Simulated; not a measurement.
**LaN: one input, then a changed one**

The cell is the one relaxed in the Materials Project (mp-1018049), not relaxed further here; entries there can be hypothetical.

First run: DFT, PBE, PAW with the program's default frozen-core files, scalar-relativistic.

Command: `dft run input.yaml --threads 1 --pin off --max-ram 4096MiB --backend cpu --events-out ev --progress --plain --runs-dir out` The run took 32 s on 1 thread of Arm Neoverse V1, with other jobs on the host.

```yaml
crystal:
  lattice:
    - [4.458485, 0.0, 0.0]
    - [0.0, 4.458485, 0.0]
    - [0.0, 0.0, 3.756109]
  atoms:
    - { symbol: La, position: [0.5, 0.0, 0.26149] }
    - { symbol: La, position: [0.0, 0.5, 0.73851] }
    - { symbol: "N", position: [0.5, 0.5, 0.0] }
    - { symbol: "N", position: [0.0, 0.0, 0.0] }
kpoints:
  mp_grid: { grid: [7, 7, 8] }
  band_path:
    path:
      - [0.0, 0.0, 0.0]
      - [0.0, 0.5, 0.0]
      - [0.5, 0.5, 0.0]
      - [0.0, 0.0, 0.0]
      - [0.0, 0.0, 0.5]
      - [0.0, 0.5, 0.5]
      - [0.5, 0.5, 0.5]
      - [0.0, 0.0, 0.5]
      - [0.0, 0.5, 0.0]
    npoints: 14
scf:
  occupations: { method: fermi_dirac, width: 0.01 }
hamiltonian:
  xc: pbe
  pseudopotentials: { kind: paw }
output:
  forces: true
  stress: true
  eigenvalues: true
  efg: { contact_densities: true }
  populations: true
  bader: true
  dos: { projected: true, de: 0.2, e_range: [-14, 8] }
  write_density: true
  write_potential: true
  elf: true
  volumetric_format: npy
```

Result: converged; pressure -0.05 GPa; largest force 0.022 eV/Å; gap on the k mesh 1.73 eV (the mesh can miss the band edges); 6 SCF iterations.

No spin–orbit coupling, which matters for the heavy atoms here.

The input is then changed:

```diff
@@ -25,6 +25,7 @@
 scf:
   occupations: { method: fermi_dirac, width: 0.01 }
+  mixing: { preconditioner: none }
 hamiltonian:
-  xc: pbe
+  xc: revpbe
   pseudopotentials: { kind: paw }
 output:
@@ -34,9 +35,5 @@
   efg: { contact_densities: true }
   populations: true
-  bader: true
-  dos: { projected: true, de: 0.2, e_range: [-14, 8] }
-  write_density: true
-  write_potential: true
-  elf: true
-  volumetric_format: npy
+basis:
+  xc_grid: 3
```

Task: What does the second run give?

Result: It converged; pressure 1.71 GPa; largest force 0.004 eV/Å; gap on the k mesh 1.76 eV (the mesh can miss the band edges); 7 SCF iterations.

The results part of its log:

```
SCF 1 converged in 7 iterations: F = -13288.756478 eV  dr2 = 1.67e-8
  greatest PAW one-centre occupation: 0.971 electrons in one spin orbital (limit 2), on the La atom at site 1 (counted from 0), in its partial waves of l = 0
NSCF: frozen V_eff on 113 k-points
SCF converged after 7 iterations
Free energy (F): -13288.756478 eV
Harris-Foulkes:  -13288.756478 eV  (|F-HF|=1.14e-8)
Internal energy: -13288.756478 eV  (E = F + TS)
E sigma→0 (E₀):  -13288.756478 eV
Fermi energy:    12.719714 eV
--- Per-component energies (eV) ---
  E_band       = 9.345304
  E_kinetic    = 646.249639
  E_local      = -905.043359  (includes V_loc(G=0)·N_el)
  E_nonlocal   = 282.556242
  E_hartree    = 300.174638
  E_xc         = -401.890613
  E_vxc        = -451.098715  (∫ρ·V_xc dr)
  E_paw        = -11102.883048  (= ΣΔE_a)
  E_vpaw       = -163.665839  (= ΣTr[D̂ρ^β])
  E_aug_tail   = 0.000179  (compensation charges beyond the density's cutoff)
  E_ewald      = -2107.812814
  E_core_change = -0.107343  (= ΣΔE_core)
  E_smearing   = -0.000000  (= −TS)
  E_closure    = 0.000000  (closes the sum)
  Σ components = -13288.756478   (vs F -13288.756478, Δ=0.00e0)
--- Forces (eV/Å), atoms counted from 1 ---
  atom   1  La    -0.00000000     0.00000000     0.00406077
  atom   2  La     0.00000000     0.00000000    -0.00406077
  atom   3  N      0.00000000     0.00000000     0.00000000
  atom   4  N     -0.00000000     0.00000000    -0.00000000
  max |Σ_I F_I| component: 5.64e-17 eV/Å
--- Stress (GPa, compression-positive) ---
        1.742242       0.000000       0.000000
        0.000000       1.742242       0.000000
        0.000000       0.000000       1.646363
  P = ⅓ Tr σ = 1.7103 GPa (17.103 kbar)
--- PAW observables at the nuclei: V_zz in 10²¹ V/m², potentials from the cell's mean, atoms counted from 1 ---
  atom   1  La V_zz =   +17.428164   η = 0.0000   by run symmetry: allowed
            electrostatic potential = -9878.923768 V   contact ρ = 2248145.884252 e/Å³
  atom   2  La V_zz =   +17.428164   η = 0.0000   by run symmetry: allowed
            electrostatic potential = -9878.923768 V   contact ρ = 2248145.884252 e/Å³
  atom   3  N  V_zz =    +1.750274   η = 0.0000   by run symmetry: allowed
            electrostatic potential = -521.817350 V   contact ρ = 1419.795942 e/Å³
  atom   4  N  V_zz =    +1.750274   η = 0.0000   by run symmetry: allowed
            electrostatic potential = -521.817350 V   contact ρ = 1419.795942 e/Å³
--- Band table (eV; the first three rows and the last of 50) ---
  k-point 0: bands = ["-19.4639", "-19.0652", "-3.7662", "-3.7662", "-3.6765", "-2.5846", "-2.5846", "-2.5232", "-0.4635", "0.3410", "9.0270", "10.6846", "10.6846", "10.7562", "11.6020", "11.6020", "13.5905", "13.7088", "14.4290", "15.1742"]
  k-point 1: bands = ["-19.4397", "-19.0702", "-3.7866", "-3.7130", "-3.7130", "-2.7020", "-2.6170", "-2.6170", "-0.4360", "0.4672", "9.1144", "10.4041", "10.5201", "10.5201", "11.4824", "11.4824", "13.6818", "13.8932", "14.7243", "15.1423"]
  k-point 2: bands = ["-19.3740", "-19.0892", "-4.0354", "-3.5635", "-3.5635", "-3.0891", "-2.7165", "-2.7165", "-0.3677", "0.7297", "9.1926", "9.7323", "10.2075", "10.2075", "11.1430", "11.1430", "13.9358", "14.3310", "15.1749", "15.1856"]
  k-point 49: bands = ["-19.1669", "-19.1665", "-4.4152", "-4.2882", "-3.7755", "-3.5538", "-3.3077", "-3.2029", "1.8470", "1.8642", "9.8303", "10.1906", "10.2489", "10.6099", "10.9256", "11.1359", "14.6703", "14.7011", "14.7064", "14.9540"]
--- Löwdin populations: 4 sites ---
  site symbol       q [e]
     0     La     10.4385
     1     La     10.4385
     2      N      5.5331
     3      N      5.5331
  spilling = 0.001773 (of n_electrons = 32.000000)
```
